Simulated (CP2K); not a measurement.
Set up this calculation in CP2K 2026.2, as the native input.

| Quantity | Value |
| --- | --- |
| Task | single point |
| Functional | revPBE |
| Potentials or basis | POTENTIAL_UZH Pd GTH-PBE-q18, Cu GTH-PBE-q11; TZVP-MOLOPT-PBE-GTH basis |
| Density cutoff | 6803 eV |
| k mesh | 9 × 9 × 9 |
| Occupations | fermi-dirac, width 0.05 eV |
| Spin | no spin polarisation |
| SCF solver | diagonalisation with k points |
| Quickstep method | GPW |
| EPS_DEFAULT | 1.0E-9 |
| EPS_SCF | 1.0E-6 |
| MAX_SCF | 100 |
| SCF_GUESS | ATOMIC |
| k points reduced by the point group | yes |
| Mesh centred on Gamma | yes |
| CHOLESKY | OFF |
| EPS_EIGVAL | 1.0E-7 |
| MIXING METHOD | BROYDEN_MIXING |
| MIXING ALPHA | 0.4 |
| NBUFFER | 8 |
| NGRIDS | 4 |
| Basis sets | Pd TZVP-MOLOPT-PBE-GTH-q18, Cu TZVP-MOLOPT-PBE-GTH-q11 |
| Potentials | Pd GTH-PBE-q18 of POTENTIAL_UZH, Cu GTH-PBE-q11 of POTENTIAL_UZH |
| ADDED_MOS | [16] |
| REL_CUTOFF (Ry) | 60 Ry |
| MIXING BETA (1/bohr) | 1.5 1/bohr |
| CUTOFF of the grids | 500 Ry |

CuPd (Skaergaardite):

```
Pd Cu
1.0
     2.98800    0.00000    0.00000
     0.00000    2.98800    0.00000
     0.00000    0.00000    2.98800
Pd Cu
1 1
Direct
  0.50000 0.50000 0.50000
  0.00000 0.00000 0.00000
```

These files were run (other wordings do the same):

cupd_scf.inp

```
&GLOBAL
  PROJECT cupd_scf
  RUN_TYPE ENERGY_FORCE
  PRINT_LEVEL LOW
&END GLOBAL
&FORCE_EVAL
  METHOD QS
  STRESS_TENSOR ANALYTICAL
  &DFT
    BASIS_SET_FILE_NAME BASIS_MOLOPT_UZH
    POTENTIAL_FILE_NAME POTENTIAL_UZH
    &MGRID
      CUTOFF 500
      REL_CUTOFF 60
      NGRIDS 4
    &END MGRID
    &QS
      METHOD GPW
      EPS_DEFAULT 1.0E-9
    &END QS
    &KPOINTS
      SCHEME MONKHORST-PACK 9 9 9
      GAMMA_CENTERED T
      SYMMETRY T
      SYMMETRY_BACKEND SPGLIB
    &END KPOINTS
    &SCF
      SCF_GUESS ATOMIC
      EPS_SCF 1.0E-6
      MAX_SCF 100
      ADDED_MOS 16
      CHOLESKY OFF
      EPS_EIGVAL 1.0E-7
      &DIAGONALIZATION ON
        ALGORITHM STANDARD
      &END DIAGONALIZATION
      &MIXING ON
        METHOD BROYDEN_MIXING
        ALPHA 0.4
        BETA 1.5
        NBUFFER 8
      &END MIXING
      &SMEAR ON
        METHOD FERMI_DIRAC
        ELECTRONIC_TEMPERATURE 580.23
      &END SMEAR
    &END SCF
    &XC
      &XC_FUNCTIONAL
        &GGA_X_PBE_R
        &END GGA_X_PBE_R
        &GGA_C_PBE
        &END GGA_C_PBE
      &END XC_FUNCTIONAL
    &END XC
    &PRINT
      &KPOINTS ON
      &END KPOINTS
      &MULLIKEN ON
      &END MULLIKEN
      &MO ON
        ENERGIES T
        OCCUPATION_NUMBERS T
        &EACH
          QS_SCF 0
        &END EACH
        ADD_LAST NUMERIC
      &END MO
    &END PRINT
  &END DFT
  &SUBSYS
    &CELL
      A 2.9880000000 0.0000000000 0.0000000000
      B 0.0000000000 2.9880000000 0.0000000000
      C 0.0000000000 0.0000000000 2.9880000000
      PERIODIC XYZ
    &END CELL
    &COORD
      SCALED
      Pd  0.5000000000 0.5000000000 0.5000000000
      Cu  0.0000000000 0.0000000000 0.0000000000
    &END COORD
    &KIND Pd
      BASIS_SET TZVP-MOLOPT-PBE-GTH-q18
      POTENTIAL GTH-PBE-q18
    &END KIND
    &KIND Cu
      BASIS_SET TZVP-MOLOPT-PBE-GTH-q11
      POTENTIAL GTH-PBE-q11
    &END KIND
    &PRINT
      &ATOMIC_COORDINATES ON
      &END ATOMIC_COORDINATES
      &CELL ON
      &END CELL
    &END PRINT
  &END SUBSYS
  &PRINT
    &FORCES ON
    &END FORCES
    &STRESS_TENSOR ON
    &END STRESS_TENSOR
  &END PRINT
&END FORCE_EVAL
```

Potentials or basis: POTENTIAL_UZH Pd GTH-PBE-q18, Cu GTH-PBE-q11; TZVP-MOLOPT-PBE-GTH basis.

The run is started by

```sh
$ OMP_NUM_THREADS=1 cp2k.psmp -i cupd_scf.inp -o cupd_scf.out
```

It gave:

| Item | Value |
| --- | --- |
| Pressure | 9.1 GPa |
| Band gap on the k mesh | none (metal or under the smearing width) |
| Mulliken charges | Pd +0.54; Cu -0.54 e |

Caveat: Mulliken charges move with the basis; the potentials were made for another functional, which shifts forces and pressure; the basis of atomic orbitals isn't converged, which shifts pressures, moduli and gaps.

It took 2.1 min on 1 thread of Arm Neoverse V2, with other jobs on the host, peak memory 0.42 GiB.
